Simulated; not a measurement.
# AlTlSe2: one candidate structure

Where does AlTlSe2 go from the start given, structure reported for this formula (I4/mcm, No. 140)?

The COD entry's cell or inner coordinates are ideal or old and differ from later refinements, so a difference from it is no clean test against experiment.

Method: DFT PBE, scalar-relativistic, plane waves, PAW.

1 further run of the same task is left out (it didn't finish).

## Step 1: Starting point

It takes space group I4/mcm (No. 140, tetragonal). The conventional cell has a = 8.131 Å, b = 8.131 Å, c = 6.325 Å, α = 90.00°, β = 90.00°, γ = 90.00°. Al (site symmetry -42m) has 4 Se at 2.48 Å as nearest neighbours. Tl (site symmetry 422) is surrounded by 2 Tl at 3.16 Å and 8 Se at 3.42 Å. Se (site symmetry m2m) is surrounded by 2 Al at 2.48 Å and 4 Tl at 3.42 Å.

Coordinates:

```
Al Tl Se
1.0
    -4.06550    4.06550    3.16250
     4.06550   -4.06550    3.16250
     4.06550    4.06550   -3.16250
Al Tl Se
2 2 4
Direct
  0.25000 0.75000 0.50000
  0.75000 0.25000 0.50000
  0.75000 0.75000 0.00000
  0.25000 0.25000 0.00000
  0.16670 0.66670 0.83340
  0.66670 0.83330 0.50000
  0.83330 0.33330 0.16660
  0.33330 0.16670 0.50000
```

## Step 2: Quick check of gap, pressure and forces

File input.yaml:

```yaml
crystal:
  lattice:
    - [-4.0655, 4.0655, 3.1625]
    - [4.0655, -4.0655, 3.1625]
    - [4.0655, 4.0655, -3.1625]
  atoms:
    - { symbol: Al, position: [0.25, 0.75, 0.5] }
    - { symbol: Al, position: [0.75, 0.25, 0.5] }
    - { symbol: Tl, position: [0.75, 0.75, 0.0] }
    - { symbol: Tl, position: [0.25, 0.25, 0.0] }
    - { symbol: Se, position: [0.1667, 0.6667, 0.8334] }
    - { symbol: Se, position: [0.6667, 0.8333, 0.5] }
    - { symbol: Se, position: [0.8333, 0.3333, 0.1666] }
    - { symbol: Se, position: [0.3333, 0.1667, 0.5] }
basis:
  ecutwfc: 420
kpoints:
  mp_grid: { grid: [4, 4, 4] }
hamiltonian:
  xc: pbe
scf:
  occupations: { method: gaussian, width: 0.1 }
  lower_state_search: "off"
output:
  forces: true
  stress: true
  eigenvalues: true
```

Started as:

```console
> dft run input.yaml --threads 1 --pin off --max-ram 2560MiB --backend cpu --events-out ev --progress --plain --runs-dir out
```

The log of the run, cut to the lines that bear on the results:

```text
[...]
SCF converged after 6 iterations
Free energy (F): -45845.428119 eV
[...]
E sigma→0 (E₀):  -45845.428114 eV
Entropy (-TS):   -0.000010 eV (-0.001 meV/atom)
Fermi energy:    7.125247 eV
[...]
--- Forces (eV/Å), atoms counted from 1 ---
  atom   1  Al     0.00000000    -0.00000000     0.00000000
  atom   2  Al     0.00000000     0.00000000     0.00000000
  atom   3  Tl    -0.00000000     0.00000000     0.00000000
  atom   4  Tl    -0.00000000     0.00000000     0.00000000
  atom   5  Se    -0.57484967    -0.57484967     0.00000000
  atom   6  Se     0.57484967    -0.57484967     0.00000000
  atom   7  Se     0.57484967     0.57484967     0.00000000
  atom   8  Se    -0.57484967     0.57484967     0.00000000
[...]
--- Stress (GPa, compression-positive) ---
       -0.688607       0.000000       0.000000
        0.000000      -0.688607       0.000000
        0.000000       0.000000       0.434177
  P = ⅓ Tr σ = -0.3143 GPa (-3.143 kbar)
--- Band table (eV; the first three rows and the last of 13) ---
[...]
```

Wall time 9 s (1 thread of Arm Neoverse V1, shared host); peak memory 0.49 GiB.

Read-out: pressure -0.3 GPa, largest force 0.81 eV/Å, gap on this mesh 0.46 eV. With stress or forces this large, a rough relaxation on a coarse mesh goes ahead of the careful one.

## Step 3: Rough relaxation on the coarse mesh

Edit input.yaml of step 2 so:

```diff
@@ -27 +27,6 @@
   eigenvalues: true
+relax:
+  adjacent_minimum: "off"
+  f_tol: 0.04
+  max_steps: 70
+  cell: { stress_tol: 0.4 }
```

Started as:

```console
> dft run input.yaml --threads 1 --pin off --max-ram 2560MiB --backend cpu --events-out ev --progress --plain --runs-dir out
```

The log of the run:

```text
Warning: RAYON_NUM_THREADS=1 ignored (pool sized by the plan → 1); use --threads N
Engine: dft, aarch64-unknown-linux-gnu
Pseudopotentials: kind: paw
Pseudopotential: Al, paw, valence charge 3, recommended cutoff 420 eV (normal), Al.paw
Pseudopotential: Tl, paw, valence charge 13, recommended cutoff 420 eV (normal), Tl.paw
Pseudopotential: Se, paw, valence charge 16, recommended cutoff 420 eV (normal), Se.paw
Functional definition: PBE
  parameter kappa = 0.804
  parameter beta = 0.06672455060314922
  exchange = pbe_x(kappa = kappa, mu = beta*pi^2/3)
  correlation = pbe_c(beta = beta)
Crystal: 8 atoms, lattice volume = 209.083 Å³
Basis set: ecut = 420 eV, 4039 PW (Γ), exchange–correlation on 90×90×90 points (8 copies of the dense FFT grid, shifted against one another)
Bands: 58, of which v1, the nominal top of the filled ones, is band 48 counted from 1 (47 counted from 0)
Symmetry: 16 space group operations
Space group: I4/mcm (ITA 140), of the structure as read, at distance tolerance 5.9e-5 Å
k-points: 13 of 64
Non-local potential: Al, projectors of the file, l = 0: 2, l = 1: 2, l = 2: 1
Non-local potential: Tl, projectors of the file, l = 0: 2, l = 1: 2, l = 2: 2, l = 3: 1
Non-local potential: Se, projectors of the file, l = 0: 2, l = 1: 2, l = 2: 3, l = 3: 1
PAW form: soft (Blöchl's): semilocal exchange-correlation on the pseudo side does not see the compensation charge
PAW one-centre angular grid: Al, 110 points (default); XC on 64 Gauss nodes
PAW one-centre angular grid: Tl, 590 points (default); XC on 64 Gauss nodes
PAW one-centre angular grid: Se, 590 points (default); XC on 64 Gauss nodes
Initial density: superposition of atomic densities (neutral atoms: chi_scale 0, normalization atom), corrected by the library's trained network
Initial wavefunctions: pseudopotential atomic-orbital guess
Functional: x = pbe(κ = 0.804, μ = 0.2195149727645171), c = pbe(β = 0.06672455060314922)
SCF iter   1: F=—  HF=-45845.427322 eV  |F-HF|=—  |Δ(HF+E_count)|=         —  Δρ=7.45e-4  dr2=5.86e-4  ethr=1.77e-3  ⟨swp⟩=6.8  Hψ=3006  notcnv=0  defer=1
preconditioner: auto → Resta (q_TF=auto, 2.396 Å⁻¹)  ε∞=4.1  [insulator: Δε(μ)=0.460 eV  Ē_g=10.939 eV  σ=0.100 eV  W_gap=1.00  n_scr=46 (ndim 8)  ℏωp=19.2 eV  f_vac=0.000  D(μ)=0.00/eV (n_scr^D=0)  ε∞_Penn≈4.1]
SCF iter   2: F=—  HF=-45845.427698 eV  |F-HF|=—  |Δ(HF+E_count)|=   3.75e-4  Δρ=4.30e-4  dr2=2.06e-4  ethr=6.10e-7  ⟨swp⟩=2.1  Hψ=1496  notcnv=0  defer=2
SCF iter   3: F=—  HF=-45845.428014 eV  |F-HF|=—  |Δ(HF+E_count)|=   3.16e-4  Δρ=2.23e-4  dr2=5.68e-5  ethr=2.15e-7  ⟨swp⟩=2.0  Hψ=1335  notcnv=0  defer=2
SCF iter   4: F=—  HF=-45845.428119 eV  |F-HF|=—  |Δ(HF+E_count)|=   1.05e-4  Δρ=3.49e-5  dr2=4.01e-6  ethr=5.92e-8  ⟨swp⟩=2.0  Hψ=1075  notcnv=0  defer=2
SCF iter   5: F=—  HF=-45845.428119 eV  |F-HF|=—  |Δ(HF+E_count)|=   7.09e-8  Δρ=1.61e-5  dr2=7.55e-7  ethr=4.18e-9  ⟨swp⟩=2.6  Hψ=1161  notcnv=0  defer=2
SCF iter   6: F=-45845.428119 eV  HF=-45845.428119 eV  |F-HF|=5.49e-9  |Δ(HF+E_count)|=   8.66e-8  Δρ=2.52e-6  dr2=1.23e-8  ethr=1.04e-10  ⟨swp⟩=6.9  Hψ=3661  notcnv=0
SCF 1 converged in 6 iterations: F = -45845.428119 eV  dr2 = 1.23e-8
relax step   1: F+E_penalty+E_count = -45845.42811871 eV  Δ(F+E_penalty+E_count) = +0.000e0 eV  max|allowed force component| = 5.748e-1 eV/Å  Δτ_max = 0.0000 Å  P = -0.314 GPa  Ω = 209.083 Å³  (6 SCF iters, dr2 threshold 1.00e-7 eV, accepted)
Crystal: 8 atoms, lattice volume = 221.480 Å³
Basis set: ecut = 420 eV, 4343 PW (Γ), exchange–correlation on 90×90×90 points (8 copies of the dense FFT grid, shifted against one another)
Initial density: handed on by an earlier stage of this run
Initial wavefunctions: those handed on with the density
iter 1 solved again at ethr=1.61e-4 eV; its pass at ethr=3.10e-3 eV (dr2=1.55e-1 eV) is discarded
SCF iter   1: F=—  HF=-45845.615607 eV  |F-HF|=—  |Δ(HF+E_count)|=         —  Δρ=8.84e-3  dr2=1.57e-1  ethr=1.61e-4  ⟨swp⟩=1.2  Hψ=3606  notcnv=0
preconditioner: auto → Resta (q_TF=auto, 2.373 Å⁻¹)  ε∞=3.9  [insulator: Δε(μ)=0.821 eV  Ē_g=10.907 eV  σ=0.100 eV  W_gap=1.00  n_scr=46 (ndim 8)  ℏωp=18.7 eV  f_vac=0.008  D(μ)=0.00/eV (n_scr^D=0)  ε∞_Penn≈3.9]
SCF iter   2: F=—  HF=-45845.572821 eV  |F-HF|=—  |Δ(HF+E_count)|=   4.28e-2  Δρ=4.30e-3  dr2=4.27e-2  ethr=1.61e-4  ⟨swp⟩=2.2  Hψ=1023  notcnv=0
SCF iter   3: F=—  HF=-45845.561017 eV  |F-HF|=—  |Δ(HF+E_count)|=   1.18e-2  Δρ=6.25e-4  dr2=1.25e-3  ethr=4.45e-5  ⟨swp⟩=2.2  Hψ=1504  notcnv=0
SCF iter   4: F=—  HF=-45845.560557 eV  |F-HF|=—  |Δ(HF+E_count)|=   4.60e-4  Δρ=3.46e-4  dr2=3.15e-4  ethr=1.30e-6  ⟨swp⟩=2.0  Hψ=1477  notcnv=0
SCF iter   5: F=—  HF=-45845.560594 eV  |F-HF|=—  |Δ(HF+E_count)|=   3.68e-5  Δρ=1.14e-4  dr2=4.88e-5  ethr=3.28e-7  ⟨swp⟩=2.5  Hψ=1122  notcnv=0
SCF iter   6: F=—  HF=-45845.560614 eV  |F-HF|=—  |Δ(HF+E_count)|=   2.06e-5  Δρ=2.47e-5  dr2=2.52e-6  ethr=5.08e-8  ⟨swp⟩=2.1  Hψ=918  notcnv=0
SCF iter   7: F=-45845.560616 eV  HF=-45845.560616 eV  |F-HF|=8.75e-8  |Δ(HF+E_count)|=   2.16e-6  Δρ=4.45e-6  dr2=6.19e-8  ethr=8.33e-10  ⟨swp⟩=8.3  Hψ=3493  notcnv=0
SCF 2 converged in 7 iterations: F = -45845.560616 eV  dr2 = 6.19e-8
relax step   2: F+E_penalty+E_count = -45845.56061646 eV  Δ(F+E_penalty+E_count) = -1.325e-1 eV  max|allowed force component| = 2.360e-1 eV/Å  Δτ_max = 0.1480 Å  P = +0.220 GPa  Ω = 221.480 Å³  energy of the carried Pulay correction = -1.861e-3 eV  (7 SCF iters, dr2 threshold 8.00e-7 eV, accepted)
Crystal: 8 atoms, lattice volume = 218.919 Å³
Basis set: ecut = 420 eV, 4311 PW (Γ), exchange–correlation on 90×90×90 points (8 copies of the dense FFT grid, shifted against one another)
iter 1 solved again at ethr=1.16e-5 eV; its pass at ethr=3.10e-3 eV (dr2=1.12e-2 eV) is discarded
SCF iter   1: F=—  HF=-45845.604498 eV  |F-HF|=—  |Δ(HF+E_count)|=         —  Δρ=2.51e-3  dr2=1.13e-2  ethr=1.16e-5  ⟨swp⟩=2.0  Hψ=3543  notcnv=0
preconditioner: auto → Resta (q_TF=auto, 2.378 Å⁻¹)  ε∞=3.9  [insulator: Δε(μ)=0.610 eV  Ē_g=10.970 eV  σ=0.100 eV  W_gap=1.00  n_scr=46 (ndim 8)  ℏωp=18.8 eV  f_vac=0.000  D(μ)=0.00/eV (n_scr^D=0)  ε∞_Penn≈3.9]
SCF iter   2: F=—  HF=-45845.601519 eV  |F-HF|=—  |Δ(HF+E_count)|=   2.98e-3  Δρ=1.23e-3  dr2=3.00e-3  ethr=1.16e-5  ⟨swp⟩=2.2  Hψ=974  notcnv=0
SCF iter   3: F=—  HF=-45845.600846 eV  |F-HF|=—  |Δ(HF+E_count)|=   6.73e-4  Δρ=2.09e-4  dr2=1.22e-4  ethr=3.12e-6  ⟨swp⟩=2.0  Hψ=1372  notcnv=0
SCF iter   4: F=—  HF=-45845.600832 eV  |F-HF|=—  |Δ(HF+E_count)|=   1.36e-5  Δρ=9.36e-5  dr2=2.21e-5  ethr=1.27e-7  ⟨swp⟩=2.0  Hψ=1378  notcnv=0
SCF iter   5: F=—  HF=-45845.600833 eV  |F-HF|=—  |Δ(HF+E_count)|=   3.28e-7  Δρ=2.76e-5  dr2=2.52e-6  ethr=2.30e-8  ⟨swp⟩=2.0  Hψ=1378  notcnv=0
SCF iter   6: F=-45845.600835 eV  HF=-45845.600835 eV  |F-HF|=1.12e-7  |Δ(HF+E_count)|=   1.88e-6  Δρ=6.45e-6  dr2=1.09e-7  ethr=8.33e-10  ⟨swp⟩=6.9  Hψ=3250  notcnv=0
SCF 3 converged in 6 iterations: F = -45845.600835 eV  dr2 = 1.09e-7
relax step   3: F+E_penalty+E_count = -45845.60083468 eV  Δ(F+E_penalty+E_count) = -4.022e-2 eV  max|allowed force component| = 2.039e-2 eV/Å  Δτ_max = 0.0397 Å  P = -0.080 GPa  Ω = 218.919 Å³  energy of the carried Pulay correction = -1.485e-3 eV  (6 SCF iters, dr2 threshold 8.00e-7 eV, accepted)
Initial wavefunctions: pseudopotential atomic-orbital guess (no wavefunctions were taken with the density)
iter 1 solved again at ethr=1.01e-7 eV; its pass at ethr=3.10e-3 eV (dr2=9.73e-5 eV) is discarded
SCF iter   1: F=—  HF=-45845.589763 eV  |F-HF|=—  |Δ(HF+E_count)|=         —  Δρ=5.43e-4  dr2=1.72e-5  ethr=1.01e-7  ⟨swp⟩=3.2  Hψ=4686  notcnv=0
preconditioner: auto → Resta (q_TF=auto, 2.378 Å⁻¹)  ε∞=3.9  [insulator: Δε(μ)=0.637 eV  Ē_g=10.961 eV  σ=0.100 eV  W_gap=1.00  n_scr=46 (ndim 8)  ℏωp=18.8 eV  f_vac=0.000  D(μ)=0.00/eV (n_scr^D=0)  ε∞_Penn≈3.9]
SCF iter   2: F=—  HF=-45845.599304 eV  |F-HF|=—  |Δ(HF+E_count)|=   9.54e-3  Δρ=2.74e-4  dr2=3.73e-6  ethr=1.79e-8  ⟨swp⟩=2.0  Hψ=1118  notcnv=0
SCF iter   3: F=—  HF=-45845.602429 eV  |F-HF|=—  |Δ(HF+E_count)|=   3.12e-3  Δρ=3.07e-5  dr2=8.63e-8  ethr=3.89e-9  ⟨swp⟩=2.0  Hψ=1118  notcnv=0
SCF iter   4: F=—  HF=-45845.602467 eV  |F-HF|=—  |Δ(HF+E_count)|=   3.83e-5  Δρ=3.84e-6  dr2=5.52e-9  ethr=8.99e-11  ⟨swp⟩=2.0  Hψ=1378  notcnv=0
SCF iter   5: F=-45845.602467 eV  HF=-45845.602467 eV  |F-HF|=2.44e-9  |Δ(HF+E_count)|=   5.41e-7  Δρ=7.59e-7  dr2=1.29e-9  ethr=5.33e-12  ⟨swp⟩=5.1  Hψ=2937  notcnv=0
SCF 4 converged in 5 iterations: F = -45845.602467 eV  dr2 = 1.29e-9
relax step   4: F+E_penalty+E_count = -45845.60246739 eV  Δ(F+E_penalty+E_count) = -1.633e-3 eV  max|allowed force component| = 2.058e-2 eV/Å  Δτ_max = 0.0000 Å  P = -0.076 GPa  Ω = 218.919 Å³  stress off target by 3.01e-1 GPa  SCF on the basis re-selected at this cell (its energy is not comparable with the rows above)  (5 SCF iters)
basis re-selected at this cell: Δ(F+E_penalty+E_count) = -1.633e-3 eV, ΔP = +0.004 GPa vs the last step (what re-selecting the basis moved, of the pressure what is left beyond the Pulay correction that the steps carried, after the strain that the cell walked since its last selection, with what the two solves' SCF thresholds leave and, on support functions, any second-order correction that the steps lacked; it is no measure of the basis error at this ecutwfc). This SCF's stress stands 3.01e-1 GPa from its target on what of the cell is left free (relax.cell.stress_tol is 4.00e-1 GPa) and its largest allowed force component is 2.06e-2 eV/Å (relax.f_tol is 4.00e-2 eV/Å): within both
SCF converged after 5 iterations
Free energy (F): -45845.602467 eV
Harris-Foulkes:  -45845.602467 eV  (|F-HF|=2.44e-9)
Internal energy: -45845.602467 eV  (E = F + TS)
E sigma→0 (E₀):  -45845.602467 eV
Entropy (-TS):   -0.000000 eV (-0.000 meV/atom)
Fermi energy:    6.457244 eV
--- Per-component energies (eV) ---
  E_band       = -1644.958040
  E_kinetic    = 1183.477388
  E_local      = -12582.358571  (includes V_loc(G=0)·N_el)
  E_nonlocal   = -1728.719699
  E_hartree    = 5943.782791
  E_xc         = -958.783576
  E_vxc        = -735.473540  (∫ρ·V_xc dr)
  E_paw        = -28903.496180  (= ΣΔE_a)
  E_vpaw       = 330.553346  (= ΣTr[D̂ρ^β])
  E_aug_tail   = -0.002333  (compensation charges beyond the density's cutoff)
  E_ewald      = -8799.502287
  E_smearing   = -0.000000  (= −TS)
  E_closure    = -0.000000  (closes the sum)
  Σ components = -45845.602467   (vs F -45845.602467, Δ=0.00e0)
--- Forces (eV/Å), atoms counted from 1 ---
  atom   1  Al     0.00000000    -0.00000000     0.00000000
  atom   2  Al     0.00000000     0.00000000     0.00000000
  atom   3  Tl     0.00000000    -0.00000000     0.00000000
  atom   4  Tl    -0.00000000     0.00000000     0.00000000
  atom   5  Se    -0.02058444    -0.02058444     0.00000000
  atom   6  Se     0.02058444    -0.02058444     0.00000000
  atom   7  Se     0.02058444     0.02058444     0.00000000
  atom   8  Se    -0.02058444     0.02058444     0.00000000
  max |Σ_I F_I| component: 3.47e-18 eV/Å
--- Stress (GPa, compression-positive) ---
        0.036597       0.000000       0.000000
        0.000000       0.036597       0.000000
        0.000000      -0.000000      -0.301220
  P = ⅓ Tr σ = -0.0760 GPa (-0.760 kbar)
--- Band table (eV; the first three rows and the last of 13) ---
  k-point 0: bands = ["-40.3060", "-40.3060", "-40.3060", "-40.3058", "-40.3034", "-40.3033", "-40.3030", "-40.3030", "-40.2725", "-40.2723", "-40.2723", "-40.2723", "-40.2491", "-40.2491", "-40.2490", "-40.2489", "-40.2471", "-40.2471", "-40.2467", "-40.2467", "-6.6373", "-5.7634", "-5.4708", "-5.4708", "-4.9089", "-4.4747", "-4.4747", "-4.3635", "-4.3191", "-4.3082", "-4.2944", "-4.2373", "-4.2373", "-4.0943", "0.1713", "1.5669", "2.4553", "2.4707", "2.9428", "3.1484", "3.1484", "3.4393", "3.4393", "4.1026", "5.2454", "5.3383", "5.4343", "5.4343", "8.8909", "9.5248", "9.5248", "9.6239", "10.9461", "11.2847", "11.2847", "11.9826", "11.9826", "12.6315"]
  k-point 1: bands = ["-40.3062", "-40.3060", "-40.3059", "-40.3058", "-40.3034", "-40.3033", "-40.3030", "-40.3030", "-40.2725", "-40.2724", "-40.2723", "-40.2723", "-40.2491", "-40.2491", "-40.2490", "-40.2489", "-40.2471", "-40.2471", "-40.2468", "-40.2467", "-6.5472", "-5.7662", "-5.5727", "-5.4517", "-4.9088", "-4.5312", "-4.4852", "-4.3318", "-4.3167", "-4.3109", "-4.3071", "-4.2378", "-4.2372", "-4.0966", "0.1393", "1.3668", "2.0355", "2.3930", "2.6415", "3.3726", "3.6255", "3.9626", "4.1269", "4.3351", "4.9333", "5.1916", "5.4724", "5.6912", "8.2362", "8.6120", "9.8468", "10.1799", "10.3406", "10.7307", "10.7855", "11.9133", "12.1722", "12.3147"]
  k-point 2: bands = ["-40.3062", "-40.3060", "-40.3059", "-40.3058", "-40.3034", "-40.3033", "-40.3030", "-40.3030", "-40.2724", "-40.2724", "-40.2723", "-40.2723", "-40.2491", "-40.2491", "-40.2490", "-40.2489", "-40.2471", "-40.2471", "-40.2468", "-40.2467", "-6.4313", "-5.7375", "-5.7349", "-5.4315", "-4.9086", "-4.5754", "-4.4903", "-4.3227", "-4.3144", "-4.3136", "-4.3136", "-4.2384", "-4.2371", "-4.0989", "0.1447", "1.2174", "1.6791", "2.1722", "2.8974", "3.5521", "3.8581", "4.2473", "4.5041", "4.8023", "4.8580", "5.3677", "5.6160", "5.6351", "7.4232", "8.3254", "9.2486", "9.5372", "10.3904", "10.4875", "11.1980", "11.5190", "11.9777", "12.3951"]
  k-point 12: bands = ["-40.3063", "-40.3060", "-40.3058", "-40.3058", "-40.3033", "-40.3033", "-40.3030", "-40.3030", "-40.2724", "-40.2724", "-40.2724", "-40.2723", "-40.2491", "-40.2491", "-40.2490", "-40.2490", "-40.2471", "-40.2470", "-40.2468", "-40.2468", "-6.2659", "-5.6882", "-5.6677", "-5.6677", "-4.9084", "-4.5641", "-4.5641", "-4.3578", "-4.3185", "-4.3112", "-4.3046", "-4.2383", "-4.2383", "-4.1054", "-0.2932", "0.7083", "1.6821", "3.2807", "3.6211", "4.1237", "4.1237", "4.1552", "4.1552", "4.4729", "4.8763", "4.8763", "5.8593", "6.1383", "6.7745", "9.6171", "9.6171", "9.9857", "10.1656", "10.1656", "10.8107", "10.8917", "10.8917", "11.2638"]
--- Relaxed structure (3 steps of the walk, 3 accepted, 1 SCFs on fresh bases) ---
  F+E_penalty+E_count = -45845.60246739 eV   max|allowed force component| = 2.058e-2 eV/Å   (the final SCF, on the basis selected at the relaxed cell)
  cell:  # Å, volume = 218.9195 Å³
    - [-4.117913436441655, 4.117913436441655, 3.227528020754315]
    - [4.117913436441655, -4.117913436441655, 3.227528020754315]
    - [4.117913436441655, 4.117913436441655, -3.227528020754315]
  atoms:
    - { symbol: Al, position: [0.25, 0.75, 0.5] }
    - { symbol: Al, position: [0.75, 0.25, 0.5] }
    - { symbol: Tl, position: [0.75, 0.75, -4.800304785325074e-19] }
    - { symbol: Tl, position: [0.25, 0.25, -4.800304785325073e-19] }
    - { symbol: Se, position: [0.1572857307225784, 0.6572857307225783, 0.8145714614451567] }
    - { symbol: Se, position: [0.6572857307225785, 0.8427142692774218, 0.5] }
    - { symbol: Se, position: [0.8427142692774217, 0.3427142692774216, 0.1854285385548432] }
    - { symbol: Se, position: [0.34271426927742155, 0.15728573072257837, 0.5] }
```

Run time: 42 s. Hardware: 1 thread of Arm Neoverse V1, shared host; peak memory 0.52 GiB.

The steps of the relaxation:

```csv
step,energy from step 1 (eV/cell),largest force component (eV/Å),pressure (GPa),volume (Å³)
1,0.0000,0.5748,-0.31,209.08
2,-0.1325,0.2360,0.22,221.48
3,-0.1727,0.0204,-0.08,218.92
4,-0.1743,0.0206,-0.08,218.92
```

Step 1 is the start. Step 4 repeats the geometry before it on a plane-wave basis chosen anew for that cell, so its energy need not be comparable with the rows above.

Lengths and angles in the start's conventional setting:

|  | before | after | change |
| --- | --- | --- | --- |
| a (Å) | 8.131 | 8.236 | +1.3 % |
| b (Å) | 8.131 | 8.236 | +1.3 % |
| c (Å) | 6.325 | 6.455 | +2.1 % |
| volume (Å³/atom) | 26.14 | 27.36 | +4.7 % |
| shortest distance (Å) | 2.485 | 2.441 | -1.8 % |
| space group (0.01 Å) | I4/mcm | I4/mcm | same |

The run keeps the 16 symmetry operations of the start, so it could not have lowered the symmetry.

(Continued in part 2 of 2.)
